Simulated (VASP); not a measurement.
BaO:

```xyz
4
Lattice="3.8186 0.0000 0.0000 -1.9093 3.3070 0.0000 0.0000 0.0000 6.6542" Properties=species:S:1:pos:R:3 pbc="T T T"
Ba    0.0000    2.2047    1.6635
Ba    1.9093    1.1023    4.9906
O     0.0000    0.0000    3.3271
O     0.0000    0.0000    0.0000
```

The cell comes from a database or a generator and needn't be the stable form of this composition.

```yaml
Program: VASP 6.6.1
Task: relaxation of cell and atoms
Functional: PBEsol
Potentials_or_basis: VASP PAW PBE potentials, release 64 (Ba_sv, O)
Cutoff: 600 eV
k_mesh: 3 × 3 × 2
Occupations: gaussian, width 0.02 eV
Spin: no spin polarisation
```

At the start: pressure -2.3 GPa; volume 21.01 Å³/atom.

Task: Where does the relaxation end?

Result: Over 5 steps the energy falls by 5.1 meV/atom and the volume is 20.32 Å³/atom (-3.3 %); space group P6_3/mmc (No. 194, to 0.05 Å).

Step by step:
```
step  energy change (eV)  largest force (eV/Å)  pressure (GPa)  volume (Å³)
   1              0.0000                0.0000           -2.30        84.03
   2             -0.0180                0.0000            0.83        80.41
   3             -0.0203                0.0000            0.00        81.29
   4             -0.0205                0.0000            0.00        81.27
   5             -0.0205                0.0000            0.00        81.27
```

Final structure:
```cif
data_structure
_symmetry_space_group_name_H-M 'P 1'
_symmetry_Int_Tables_number 1
_cell_length_a 3.7711
_cell_length_b 3.7711
_cell_length_c 6.5983
_cell_angle_alpha 90.000
_cell_angle_beta 90.000
_cell_angle_gamma 120.000
_cell_volume 81.27
loop_
_atom_site_label
_atom_site_type_symbol
_atom_site_fract_x
_atom_site_fract_y
_atom_site_fract_z
_atom_site_occupancy
Ba1 Ba 0.33333 0.66667 0.25000 1
Ba2 Ba 0.66667 0.33333 0.75000 1
O1 O 0.00000 0.00000 0.50000 1
O2 O 0.00000 0.00000 0.00000 1
```

Caveat: the k mesh is coarse (spacing up to 0.63 Å⁻¹), so the values aren't converged; the PAW data sets were made with another functional, which shifts forces and pressure a little.

Run time: the PBEsol cell relaxation behind this (4 atoms in its input) took 73 s (wall time) on one MPI rank of Intel Xeon Platinum 8259CL (Skylake/Cascade Lake). Command: `mpirun -np 1 vasp_std > vasp.out`. The host was shared, so the time is rough.
